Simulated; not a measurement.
# FeSi2 (Linzhiite) (P4/mmm): equation of state, part 2 of 2

## (5) Single point, PBE, collinear spin, ferromagnetic start, 12.31 Å³/atom

File input.yaml:

```yaml
crystal:
  lattice:
    - [2.684, 0.0, 0.0]
    - [0.0, 2.684, 0.0]
    - [0.0, 0.0, 5.128]
  atoms:
    - { symbol: Fe, position: [0.0, 0.0, 0.0], spin: 3.0 }
    - { symbol: Si, position: [0.5, 0.5, 0.73] }
    - { symbol: Si, position: [0.5, 0.5, 0.27] }
hamiltonian:
  xc: pbe
  pseudopotentials: { kind: paw }
magnetization:
  spin_polarized: true
kpoints:
  mp_grid: { grid: [10, 10, 5] }
scf:
  occupations: { method: fermi_dirac, width: 0.05 }
output:
  forces: true
  stress: true
  eigenvalues: true
  write_density: true
  write_potential: true
  elf: true
  volumetric_format: npy
```

Potentials or basis: built-in PAW.

Command:

```
> dft run input.yaml --threads 2 --pin off --max-ram 5120MiB --backend cpu --events-out ev --progress --plain --runs-dir out
```

Standard output:

```text
Warning: RAYON_NUM_THREADS=2 ignored (pool sized by the plan → 2); use --threads N
Engine: dft, aarch64-unknown-linux-gnu
Pseudopotentials: kind: paw
Pseudopotential: Fe, paw, valence charge 16, recommended cutoff 420 eV (normal), Fe.paw
Pseudopotential: Si, paw, valence charge 4, recommended cutoff 420 eV (normal), Si.paw
Functional definition: PBE
  parameter kappa = 0.804
  parameter beta = 0.06672455060314922
  exchange = pbe_x(kappa = kappa, mu = beta*pi^2/3)
  correlation = pbe_c(beta = beta)
Crystal: 3 atoms, lattice volume = 36.941 Å³
Basis set: ecut = 420 eV, 741 PW (Γ), exchange–correlation on 36×36×72 points (8 copies of the dense FFT grid, shifted against one another)
Bands: 18, of which v1, the nominal top of the filled ones, is band 12 counted from 1 (11 counted from 0)
Symmetry: 16 space group operations
Space group: P4/mmm (ITA 123), of the structure as read, at distance tolerance 3.3e-5 Å
Magnetic group: BNS 123.339 (UNI 999), of the structure as read, at distance tolerance 3.3e-5 Å
k-points: 63 of 500
Non-local potential: Fe, projectors of the file, l = 0: 3, l = 1: 2, l = 2: 3, l = 3: 1
Non-local potential: Si, projectors of the file, l = 0: 2, l = 1: 2, l = 2: 2
PAW form: soft (Blöchl's): semilocal exchange-correlation on the pseudo side does not see the compensation charge
PAW one-centre angular grid: Fe, 590 points (default); XC on 64 Gauss nodes
PAW one-centre angular grid: Si, 110 points (default); XC on 64 Gauss nodes
Initial density: superposition of atomic densities (chi_scale 0.1, normalization cell)
Starting moments: Σ|m| = 3 μB on 1 of 3 sites
Initial wavefunctions: pseudopotential atomic-orbital guess
Functional: x = pbe(κ = 0.804, μ = 0.2195149727645171), c = pbe(β = 0.06672455060314922)
SCF iter   1: F=—  HF=-5753.240728 eV  |F-HF|=—  |Δ(HF+E_count)|=         —  Δρ=2.01e-1 (↑2.01e-1 ↓1.31e-1)  dr2=2.30e0  dr2_m=8.96e0  M=0.179 μB ∫|m|=0.458 μB  β_m=0.30  ethr=3.10e-3  ⟨swp⟩=5.9  Hψ=11417  notcnv=0
Mixer restart at iter 1: flushing history
preconditioner: auto → none  [metal: Δε(μ)=0.019 eV  Ē_g=9.053 eV  σ=0.050 eV  W_gap=0.09  n_scr=8 (ndim 8)  ℏωp=24.4 eV  f_vac=0.000  D(μ)=1.25/eV (n_scr^D=8)  sad-step TF]
SCF iter   2: F=—  HF=-5751.975134 eV  |F-HF|=—  |Δ(HF+E_count)|=    1.27e0  Δρ=1.18e-1 (↑1.08e-1 ↓1.18e-1)  dr2=1.39e0  dr2_m=4.19e0  M=0.235 μB ∫|m|=0.484 μB  β_m=0.56  ethr=3.10e-3  ⟨swp⟩=2.4  Hψ=4758  notcnv=0  defer=121
SCF iter   3: F=—  HF=-5756.484142 eV  |F-HF|=—  |Δ(HF+E_count)|=    4.51e0  Δρ=1.60e-1 (↑1.60e-1 ↓7.94e-2)  dr2=2.23e1  dr2_m=5.77e-1  M=0.101 μB ∫|m|=0.247 μB  β_m=0.32  ethr=3.10e-3  ⟨swp⟩=4.2  Hψ=6862  notcnv=0  defer=129  recentre
SCF iter   4: F=—  HF=-5753.054436 eV  |F-HF|=—  |Δ(HF+E_count)|=    3.43e0  Δρ=3.24e-2 (↑2.95e-2 ↓3.24e-2)  dr2=8.37e-2  dr2_m=3.12e-1  M=0.158 μB ∫|m|=0.294 μB  β_m=0.39  ethr=3.10e-3  ⟨swp⟩=3.7  Hψ=6227  notcnv=0  defer=119
SCF iter   5: F=—  HF=-5753.238229 eV  |F-HF|=—  |Δ(HF+E_count)|=   1.84e-1  Δρ=3.51e-3 (↑3.51e-3 ↓2.90e-3)  dr2=1.05e-2  dr2_m=1.20e-3  M=0.133 μB ∫|m|=0.201 μB  β_m=0.63  ethr=3.49e-4  ⟨swp⟩=3.2  Hψ=4843  notcnv=0  defer=132
SCF iter   6: F=—  HF=-5753.242672 eV  |F-HF|=—  |Δ(HF+E_count)|=   4.44e-3  Δρ=3.56e-3 (↑1.67e-3 ↓3.56e-3)  dr2=7.13e-3  dr2_m=3.96e-4  M=0.125 μB ∫|m|=0.179 μB  β_m=0.69  ethr=4.38e-5  ⟨swp⟩=2.4  Hψ=3966  notcnv=0  defer=132
SCF iter   7: F=—  HF=-5753.241645 eV  |F-HF|=—  |Δ(HF+E_count)|=   1.03e-3  Δρ=1.46e-3 (↑1.46e-3 ↓7.78e-4)  dr2=1.63e-3  dr2_m=8.72e-5  M=0.109 μB ∫|m|=0.147 μB  β_m=0.75  ethr=2.97e-5  ⟨swp⟩=2.5  Hψ=3950  notcnv=0  defer=132
SCF iter   8: F=—  HF=-5753.242098 eV  |F-HF|=—  |Δ(HF+E_count)|=   4.52e-4  Δρ=9.79e-4 (↑9.79e-4 ↓2.63e-4)  dr2=3.71e-4  dr2_m=9.01e-5  M=0.107 μB ∫|m|=0.144 μB  β_m=0.87  ethr=6.78e-6  ⟨swp⟩=2.1  Hψ=2813  notcnv=0  defer=132
SCF iter   9: F=—  HF=-5753.242158 eV  |F-HF|=—  |Δ(HF+E_count)|=   5.99e-5  Δρ=2.54e-4 (↑2.54e-4 ↓2.25e-4)  dr2=1.21e-6  dr2_m=1.90e-5  M=0.098 μB ∫|m|=0.132 μB  β_m=0.88  ethr=1.55e-6  ⟨swp⟩=2.3  Hψ=2967  notcnv=0  defer=132
SCF iter  10: F=—  HF=-5753.242163 eV  |F-HF|=—  |Δ(HF+E_count)|=   5.06e-6  Δρ=9.76e-5 (↑7.49e-5 ↓9.76e-5)  dr2=3.37e-7  dr2_m=2.50e-6  M=0.093 μB ∫|m|=0.124 μB  β_m=0.92  ethr=5.03e-9  ⟨swp⟩=2.6  Hψ=4066  notcnv=0  defer=132
SCF iter  11: F=—  HF=-5753.242163 eV  |F-HF|=—  |Δ(HF+E_count)|=   5.06e-7  Δρ=1.51e-5 (↑1.51e-5 ↓1.25e-5)  dr2=1.68e-8  dr2_m=5.77e-8  M=0.091 μB ∫|m|=0.121 μB  β_m=0.96  ethr=1.40e-9  ⟨swp⟩=2.3  Hψ=3885  notcnv=0  defer=132
SCF iter  12: F=—  HF=-5753.242163 eV  |F-HF|=—  |Δ(HF+E_count)|=   2.92e-8  Δρ=3.52e-6 (↑3.52e-6 ↓1.03e-6)  dr2=8.02e-9  dr2_m=5.82e-10  M=0.090 μB ∫|m|=0.120 μB  β_m=0.96  ethr=7.01e-11  ⟨swp⟩=2.7  Hψ=4029  notcnv=0  defer=132
SCF iter  13: F=—  HF=-5753.242163 eV  |F-HF|=—  |Δ(HF+E_count)|=  9.49e-10  Δρ=7.92e-7 (↑7.92e-7 ↓1.24e-7)  dr2=1.70e-10  dr2_m=6.11e-11  M=0.090 μB ∫|m|=0.120 μB  β_m=0.93  ethr=3.34e-11  ⟨swp⟩=1.9  Hψ=2686  notcnv=0  defer=132
SCF iter  14: F=-5753.242163 eV  HF=-5753.242163 eV  |F-HF|=5.46e-12  |Δ(HF+E_count)|=  6.37e-12  Δρ=8.02e-8 (↑3.75e-8 ↓8.02e-8)  dr2=4.75e-12  dr2_m=9.49e-13  M=0.090 μB ∫|m|=0.120 μB  ethr=1.00e-12  ⟨swp⟩=9.4  Hψ=12963  notcnv=0
SCF 1 converged in 14 iterations: F = -5753.242163 eV  dr2 = 4.75e-12
SCF converged after 14 iterations
Magnetization: 0.0903 μB (12.0452 up, 11.9548 down)
Absolute magnetization: 0.1202 μB (∫|ρ↑−ρ↓|, with the PAW one-centre terms)
Spin contamination: 0.0009 ħ² per cell (⟨S²⟩ above its minimum at these occupations)
Per-site moments (μB) at R_I (Å): [(0.09666617160980609, 0.9690620106118083), (-0.002275061598298444, 0.9690620106118083), (-0.002275061598298352, 0.9690620106118083)]
Free energy (F): -5753.242163 eV
Harris-Foulkes:  -5753.242163 eV  (|F-HF|=5.46e-12)
Internal energy: -5753.233022 eV  (E = F + TS)
E sigma→0 (E₀):  -5753.237593 eV
Entropy (-TS):   -0.009142 eV (-3.047 meV/atom)
Fermi energy:    14.381809 eV
--- Per-component energies (eV) ---
  E_band       = -223.568495
  E_kinetic    = 447.976130
  E_local      = -3523.504024  (includes V_loc(G=0)·N_el)
  E_nonlocal   = 262.496079
  E_hartree    = 1571.835325
  E_xc         = -234.144523
  E_vxc        = -253.364485  (∫ρ·V_xc dr)
  E_paw        = -2389.788612  (= ΣΔE_a)
  E_vpaw       = -300.843794  (= ΣTr[D̂ρ^β])
  E_aug_tail   = 0.000809  (compensation charges beyond the density's cutoff)
  E_ewald      = -1888.104205
  E_smearing   = -0.009142  (= −TS)
  E_closure    = 0.000000  (closes the sum)
  Σ components = -5753.242163   (vs F -5753.242163, Δ=0.00e0)
--- Forces (eV/Å), atoms counted from 1 ---
  atom   1  Fe    -0.00000000    -0.00000000     0.00000000
  atom   2  Si    -0.00000000     0.00000000    -0.46220956
  atom   3  Si    -0.00000000     0.00000000     0.46220956
  max |Σ_I F_I| component: 5.55e-17 eV/Å
--- Stress (GPa, compression-positive) ---
        4.428050       0.000000       0.000000
        0.000000       4.428050       0.000000
        0.000000       0.000000       2.069858
  P = ⅓ Tr σ = 3.6420 GPa (36.420 kbar)
--- Band table (eV; the first three rows and the last of 126) ---
  k-point 0 ↑: bands = ["-72.7908", "-38.9207", "-38.9207", "-38.7568", "0.3751", "5.1349", "6.3732", "10.6978", "12.6725", "12.8093", "12.8093", "13.6651", "18.9129", "18.9129", "20.7974", "21.5106", "22.3397", "22.4411"]
  k-point 1 ↑: bands = ["-72.7908", "-38.9207", "-38.9207", "-38.7568", "0.5967", "3.8273", "7.9037", "10.7039", "12.5724", "12.7940", "12.7940", "13.6652", "18.9186", "19.1618", "19.1618", "21.1358", "22.7760", "22.7760"]
  k-point 2 ↑: bands = ["-72.7908", "-38.9207", "-38.9207", "-38.7568", "1.2403", "2.3996", "9.7521", "10.7140", "12.1638", "12.7697", "12.7697", "13.6655", "17.0785", "19.8020", "19.8020", "20.7658", "21.4170", "21.4170"]
  k-point 62 ↓: bands = ["-72.6484", "-38.9076", "-38.9076", "-38.6501", "6.8106", "9.0964", "9.0964", "9.9580", "10.9219", "10.9219", "12.5540", "14.6744", "14.9618", "14.9618", "15.6943", "16.9103", "18.2688", "18.5766"]
```

rho_z.tsv:

```text
# z_ang	rho[e/angstrom^3]	rho_spin[e/angstrom^3]
# format = dft-planar-average/11
# lattice	2.684000000	0.000000000	0.000000000
# lattice	0.000000000	2.684000000	0.000000000
# lattice	0.000000000	0.000000000	5.128000000
# sites	3
# site	26	0.000000000	0.000000000	0.000000000
# site	14	1.342000000	1.342000000	3.743440000
# site	14	1.342000000	1.342000000	1.384560000
0.000000	2.743083e0	2.374150e-2
0.142444	2.467113e0	1.840935e-2
0.284889	1.829182e0	9.016254e-3
0.427333	1.187814e0	3.441276e-3
0.569778	7.522255e-1	1.297388e-3
0.712222	5.297848e-1	1.641136e-4
[... 28 lines left out ...]
4.843111	1.829182e0	9.016254e-3
4.985556	2.467113e0	1.840935e-2
```

v_z.tsv:

```text
# z_ang	v_es[eV]	v_tot_up[eV]	v_tot_dn[eV]
# format = dft-planar-average/11
# xc	pbe
# density_cutoff_ev	1680
# datasets	Fe=:simpson_from_first_knot:soft	Si=:simpson_from_first_knot:soft
# lattice	2.684000000	0.000000000	0.000000000
# lattice	0.000000000	2.684000000	0.000000000
# lattice	0.000000000	0.000000000	5.128000000
# sites	3
# site	26	0.000000000	0.000000000	0.000000000
# site	14	1.342000000	1.342000000	3.743440000
# site	14	1.342000000	1.342000000	1.384560000
0.000000	-1.009480e0	-1.553639e1	-1.550202e1
0.142444	-5.900768e-1	-1.499514e1	-1.496758e1
0.284889	5.614445e-1	-1.352514e1	-1.351291e1
0.427333	2.166756e0	-1.146826e1	-1.146938e1
0.569778	3.718882e0	-9.416921e0	-9.424257e0
0.712222	4.321286e0	-8.309556e0	-8.317904e0
[... 28 lines left out ...]
4.843111	5.614445e-1	-1.352514e1	-1.351291e1
4.985556	-5.900768e-1	-1.499514e1	-1.496758e1
```

Run time: 5.8 s. Hardware: 2 threads of Arm Neoverse V1, shared host; peak memory 0.36 GiB.

What came out:

| Property | Result |
| --- | --- |
| Free energy | -5753.2422 eV |
| Pressure | 3.6 GPa |
| Largest force | 0.462 eV/Å |
| Band gap on the k mesh | none (metal or under the smearing width) |
| Net moment | 0.09 μB per cell |
| Absolute moment | 0.12 μB per cell |
| Site moments | Fe +0.10; Si -0.00 μB |

Caveat: the starting moments weren't kept.

## (6) Single point, PBE, collinear spin, ferromagnetic start, 12.56 Å³/atom (volume scaled by 1.02)

input.yaml: that of step 5 with these lines changed.

```diff
@@ -2,5 +2,5 @@
   lattice:
-    - [2.684, 0.0, 0.0]
-    - [0.0, 2.684, 0.0]
-    - [0.0, 0.0, 5.128]
+    - [2.7017753525, 0.0, 0.0]
+    - [0.0, 2.7017753525, 0.0]
+    - [0.0, 0.0, 5.1619612546]
   atoms:
```

Potentials or basis: built-in PAW.

Command:

```
> dft run input.yaml --threads 2 --pin off --max-ram 5120MiB --backend cpu --events-out ev --progress --plain --runs-dir out
```

Wall time 5.9 s (2 threads of Arm Neoverse V1, shared host); peak memory 0.37 GiB.

It converged, with:

* Free energy: -5753.2498 eV
* Pressure: -0.2 GPa
* Largest force: 0.360 eV/Å
* Band gap on the k mesh: none (metal or under the smearing width)
* Net moment: 0.11 μB per cell
* Absolute moment: 0.15 μB per cell
* Site moments: Fe +0.12; Si -0.00 μB

Caveat: the starting moments weren't kept.

## (7) Single point, PBE, collinear spin, ferromagnetic start, 12.81 Å³/atom (volume scaled by 1.04)

input.yaml: that of step 6 with these lines changed.

```diff
@@ -2,5 +2,5 @@
   lattice:
-    - [2.7017753525, 0.0, 0.0]
-    - [0.0, 2.7017753525, 0.0]
-    - [0.0, 0.0, 5.1619612546]
+    - [2.7193198399, 0.0, 0.0]
+    - [0.0, 2.7193198399, 0.0]
+    - [0.0, 0.0, 5.1954814228]
   atoms:
@@ -22,5 +22 @@
   eigenvalues: true
-  write_density: true
-  write_potential: true
-  elf: true
-  volumetric_format: npy
```

Command:

```
> dft run input.yaml --threads 2 --pin off --max-ram 5120MiB --backend cpu --events-out ev --progress --plain --runs-dir out
```

Wall time 5 s (2 threads of Arm Neoverse V1, shared host); peak memory 0.36 GiB.

Results (log left out):

```
Free energy            : -5753.2406 eV
Pressure               : -3.7 GPa
Largest force          : 0.264 eV/Å
Band gap on the k mesh : none (metal or under the smearing width)
Net moment             : 0.12 μB per cell
Absolute moment        : 0.17 μB per cell
Site moments           : Fe +0.14; Si -0.00 μB
```

Caveat: the starting moments weren't kept.

## (8) Single point, PBE, collinear spin, ferromagnetic start, 13.05 Å³/atom (volume scaled by 1.06)

input.yaml: that of step 7 with these lines changed.

```diff
@@ -2,5 +2,5 @@
   lattice:
-    - [2.7193198399, 0.0, 0.0]
-    - [0.0, 2.7193198399, 0.0]
-    - [0.0, 0.0, 5.1954814228]
+    - [2.7366408154, 0.0, 0.0]
+    - [0.0, 2.7366408154, 0.0]
+    - [0.0, 0.0, 5.2285745534]
   atoms:
```

Command:

```
> dft run input.yaml --threads 2 --pin off --max-ram 5120MiB --backend cpu --events-out ev --progress --plain --runs-dir out
```

Run time: 5.3 s. Hardware: 2 threads of Arm Neoverse V1, shared host; peak memory 0.37 GiB.

The run converged. Its results:

```
Free energy            : -5753.2166 eV
Pressure               : -6.7 GPa
Largest force          : 0.175 eV/Å
Band gap on the k mesh : none (metal or under the smearing width)
Net moment             : 0.13 μB per cell
Absolute moment        : 0.18 μB per cell
Site moments           : Fe +0.15; Si -0.00 μB
```

Caveat: the starting moments weren't kept.

## (9) Equation of state, PBE, collinear spin, ferromagnetic start

Potentials or basis: built-in PAW.

This step only gathers the single runs of the series.

What came out:

```
Equilibrium volume                        : 12.55 Å³/atom
Bulk modulus at fixed shape and positions : 187 GPa
Pressure derivative of the bulk modulus   : 4.7
```

Energy against volume, from the lowest point:
| volume (Å³/atom) | energy (meV/atom) |
| --- | --- |
| 11.575 | 50.98 |
| 11.821 | 27.29 |
| 12.068 | 11.42 |
| 12.314 | 2.56 |
| 12.560 | 0.00 |
| 12.806 | 3.07 |
| 13.053 | 11.10 |

Caveat: the cell was scaled at fixed shape and fractional positions, which overstates the stiffness of a crystal with free parameters, most of all of layers and chains.
